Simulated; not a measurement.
A 2-atom cell of KBr (Fm-3m) from a materials database, relaxed with r2SCAN: it is cubic, Fm-3m (No. 225); a = 6.605 Å in the conventional setting, 36.02 Å³ an atom. K is surrounded by 6 Br at 3.30 Å; Br is surrounded by 6 K at 3.30 Å. One-shot G0W0@PBE in a PAW code on a 4×4×4 mesh (contour deformation, no spin-orbit coupling), from a PBE gap of 4.429 eV over the mesh points (the G0W0 gap is direct on the mesh); the number N of bands summed and the screening cutoff rise together. Spin-unpolarised throughout; all numbers are computed.

```
  N  cutoff (eV)  1000/N  G0W0 gap (eV)
223          120   4.484          6.926
541          220   1.848          7.057
```

Q: Lay a straight line in 1000/N through these rows.

A: The slope is -0.0497 eV per unit of 1000/N and the intercept 7.149 eV.

Q: Predict the gap at N = 988 (300 eV).

A: 7.149 + (-0.0497) × 1.012 = 7.099 eV; the run gives 7.088 eV, -0.011 eV from the line.

Q: With that run's result added, what limit do the last two rows suggest?

A: Their slope is (7.088 − 7.057)/(1.012 − 1.848) = -0.0371, which meets 1/N = 0 at 7.13 eV, against 7.149 eV from the first line. The slope flattens, so the first line overshoots; the k mesh isn't extrapolated.

The runs are scalar-relativistic, without spin-orbit coupling.

Run times: 3 timed runs behind this (inputs of 2 atoms) took 13 to 23 s of wall time each, on one NVIDIA H100 GPU, with 4 threads of AMD EPYC 7R13 (Zen 3). The hosts were shared, so the times are rough. The program was a development build.
